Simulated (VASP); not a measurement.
PbAu2:

```
CELL_PARAMETERS angstrom
0.00000 3.96350 3.96350
3.96350 0.00000 3.96350
3.96350 3.96350 0.00000
ATOMIC_POSITIONS crystal
Pb 0.75000 0.75000 0.75000
Pb 0.50000 0.50000 0.50000
Au 0.12500 0.62500 0.12500
Au 0.12500 0.12500 0.62500
Au 0.62500 0.12500 0.12500
Au 0.12500 0.12500 0.12500
```

* Program: VASP 6.6.1
* Task: relaxation of cell and atoms
* Functional: vdW-DF
* Potentials or basis: VASP PAW PBE potentials, release 64 (Pb_d, Au)
* Cutoff: 600 eV
* k mesh: 6 × 6 × 6
* Occupations: fermi-dirac, width 0.05 eV
* Spin: no spin polarisation

At the start: pressure 13.3 GPa; volume 20.75 Å³/atom.

Where does the relaxation end?

Over 3 steps the energy falls by 107.3 meV/atom and the volume is 23.75 Å³/atom (+14.4 %); space group Fd-3m (No. 227, to 0.05 Å).

Step by step:
| step | energy change (eV) | largest force (eV/Å) | pressure (GPa) | volume (Å³) |
| --- | --- | --- | --- | --- |
| 1 | 0.0000 | 0.0000 | 13.34 | 124.53 |
| 2 | -0.3398 | 0.0000 | -5.43 | 158.35 |
| 3 | -0.6438 | 0.0000 | -0.05 | 142.50 |

Final structure:
```cif
data_structure
_symmetry_space_group_name_H-M 'P 1'
_symmetry_Int_Tables_number 1
_cell_length_a 5.8628
_cell_length_b 5.8628
_cell_length_c 5.8628
_cell_angle_alpha 60.000
_cell_angle_beta 60.000
_cell_angle_gamma 60.000
_cell_volume 142.50
loop_
_atom_site_label
_atom_site_type_symbol
_atom_site_fract_x
_atom_site_fract_y
_atom_site_fract_z
_atom_site_occupancy
Pb1 Pb 0.75000 0.75000 0.75000 1
Pb2 Pb 0.50000 0.50000 0.50000 1
Au1 Au 0.12500 0.62500 0.12500 1
Au2 Au 0.12500 0.12500 0.62500 1
Au3 Au 0.62500 0.12500 0.12500 1
Au4 Au 0.12500 0.12500 0.12500 1
```

Caveat: the PAW data sets were made with another functional, which shifts forces and pressure a little; the volume moved by +14 % from the deposited cell, more than functionals usually miss.

Cost: the vdW-DF cell relaxation behind this (6 atoms in its input) took 13 min of wall time on one MPI rank of Intel Xeon Platinum 8488C (Sapphire Rapids). The command was `mpirun -np 1 vasp_std > vasp.out`. The host was shared with other jobs, which can slow a run.
